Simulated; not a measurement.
# Trial inputs on VH2

The reference input for the program (plane-wave DFT with PAW):

```yaml
crystal:
  lattice:
    - [0.0, 2.1355, 2.1355]
    - [2.1355, 0.0, 2.1355]
    - [2.1355, 2.1355, 0.0]
  atoms:
    - { symbol: V, position: [0.0, 0.0, 0.0], spin: 2.0 }
    - { symbol: H, position: [0.25, 0.25, 0.25] }
    - { symbol: H, position: [0.75, 0.75, 0.75] }
basis:
  ecutwfc: 420
kpoints:
  mp_grid: { grid: [6, 6, 6] }
hamiltonian:
  xc: pbe
scf:
  occupations: { method: gaussian, width: 0.1 }
  lower_state_search: "off"
output:
  forces: true
  stress: true
  eigenvalues: true
  populations: true
magnetization:
  spin_polarized: true
```

Command:

```bash
dft run input.yaml --threads 1 --pin off --max-ram 1331MiB --backend cpu --events-out ev --progress --plain --runs-dir out
```

The run converges in 20 SCF iterations on 16 irreducible k-points: pressure -7.21 GPa, no gap, cell moment 0.00 μB. It warns that the starting moments were lost.

The inputs are trials, many of them unsound on purpose. Their numbers show the effect of the settings and aren't properties of the material. Each trial's input is given as a difference from the reference's; energies are extrapolated to zero smearing where there is one, and pressure is positive in compression.

Trial 1:

```diff
 crystal:
   atoms:
-    - { symbol: V, position: [0.0, 0.0, 0.0], spin: 2.0 }
+    - { symbol: V, position: [0.0, 0.0, 0.0] }
 kpoints:
-  mp_grid: { grid: [6, 6, 6] }
+  mp_grid: { grid: [6, 6, 6], kspacing: 0.4 }
 hamiltonian:
+  pseudopotentials: { kind: nc, source: vasp }
 scf:
-  lower_state_search: "off"
+  max_iter: 81
 output:
-  populations: true
-magnetization:
-  spin_polarized: true
```

The program refuses the input:

```text
Error: YAML parse error: error: line 16 column 41: unknown variant `vasp`, expected one of jth, dft, spms
```

Next try, with these keys changed back:

```diff
 hamiltonian:
-  pseudopotentials: { kind: nc, source: vasp }
```

The program refuses the input:

```text
Error: invalid value for `kpoints.mp_grid.kspacing`: mutually exclusive with `grid` — set one or the other
```

Trial 2:

```diff
 crystal:
   atoms:
-    - { symbol: V, position: [0.0, 0.0, 0.0], spin: 2.0 }
+    - { symbol: V, position: [0.0, 0.0, 0.0] }
 scf:
-  lower_state_search: "off"
```

The run converges in 14 SCF iterations on 16 irreducible k-points: the reference's energy to 0.01 meV per atom, pressure -7.21 GPa, no gap, cell moment 0.00 μB. It warns that no starting moments were given.

Trial 3:

```diff
 crystal:
   atoms:
-    - { symbol: V, position: [0.0, 0.0, 0.0], spin: 2.0 }
+    - { symbol: V, position: [0.0, 0.0, 0.0] }
 basis:
+  ecutrho_ratio: 6
 hamiltonian:
-  xc: pbe
+  xc: pbesol
 scf:
-  lower_state_search: "off"
 output:
-  populations: true
-magnetization:
-  spin_polarized: true
```

The run converges in 6 SCF iterations on 16 irreducible k-points: pressure -12.66 GPa, no gap.

Trial 4:

```diff
 crystal:
   atoms:
-    - { symbol: V, position: [0.0, 0.0, 0.0], spin: 2.0 }
+    - { symbol: V, position: [0.0, 0.0, 0.0] }
 basis:
-  ecutwfc: 420
+  ecutwfc: 200
+  ecutrho_ratio: 2
 kpoints:
-  mp_grid: { grid: [6, 6, 6] }
+  mp_grid: { grid: [2, 6, 2] }
 hamiltonian:
-  xc: pbe
+  xc: lda
 scf:
-  lower_state_search: "off"
+  max_iter: 75
 output:
-  populations: true
+relax:
+  adjacent_minimum: "off"
+  f_tol: 0.01
+  max_steps: 10
+  cell: {}
-magnetization:
-  spin_polarized: true
```

It warns that the cutoff lies under the recommended one, 420 eV for these potentials; that the mesh lowers the symmetry. The run stops unconverged after 51 SCF iterations:

```text
Error: variable-cell relaxation did not converge after 10 `relax_step` rows, as none of its last 1 fresh-basis SCF(s) at a relaxed cell met both thresholds with a finite energy. The last misses `relax …
```

Next try, with these keys changed back:

```diff
-relax:
-  adjacent_minimum: "off"
-  f_tol: 0.01
-  max_steps: 10
-  cell: {}
```

The run converges in 6 SCF iterations on 8 irreducible k-points: pressure 4.13 GPa (unreliable at so low a cutoff), largest force 0.387 eV/Å (unreliable too), no gap. It warns that the cutoff lies under the recommended one, 420 eV for these potentials; that the mesh lowers the symmetry.

Trial 5:

```diff
 crystal:
   atoms:
-    - { symbol: V, position: [0.0, 0.0, 0.0], spin: 2.0 }
+    - { symbol: V, position: [0.0, 0.0, 0.0] }
 basis:
+  ecutrho_ratio: 4
 hamiltonian:
-  xc: pbe
+  xc: revpbe
 scf:
-  occupations: { method: gaussian, width: 0.1 }
-  lower_state_search: "off"
+  occupations: { method: methfessel_paxton, width: 0.025 }
 output:
-  populations: true
-magnetization:
-  spin_polarized: true
```

The run converges in 5 SCF iterations on 16 irreducible k-points: pressure -4.88 GPa, no gap.

Trial 6 (volume scaled):

```diff
 crystal:
   lattice:
-    - [0.0, 2.1355, 2.1355]
-    - [2.1355, 0.0, 2.1355]
-    - [2.1355, 2.1355, 0.0]
+    - [0.0, 2.2629861513, 2.2629861513]
+    - [2.2629861513, 0.0, 2.2629861513]
+    - [2.2629861513, 2.2629861513, 0.0]
   atoms:
-    - { symbol: V, position: [0.0, 0.0, 0.0], spin: 2.0 }
+    - { symbol: V, position: [0.0, 0.0, 0.0] }
 basis:
-  ecutwfc: 420
+  ecutwfc: "26 Ry"
 kpoints:
-  mp_grid: { grid: [6, 6, 6] }
+  mp_grid: { grid: [3, 7, 4] }
 scf:
-  lower_state_search: "off"
 output:
-  populations: true
-magnetization:
-  spin_polarized: true
```

The run converges in 6 SCF iterations on 43 irreducible k-points: energy 152 meV per atom above the reference, pressure -24.31 GPa, largest force 0.059 eV/Å, no gap. It warns that the cutoff lies under the recommended one, 420 eV for these potentials; that the mesh lowers the symmetry.

Time and hardware: 7 of the runs behind this (inputs of 3 atoms; 1 unconverged or failed) lasted 1.4 to 11 s of wall time each (median 2.5 s), on one thread (processor not recorded). For example: LDA single point, 1.4 s; PBEsol single point, 2.4 s; revPBE single point, 2.5 s; PBE single point (3 runs), 2.4 to 5.5 s each. Each time covers all that its run computed. The program was a development build.
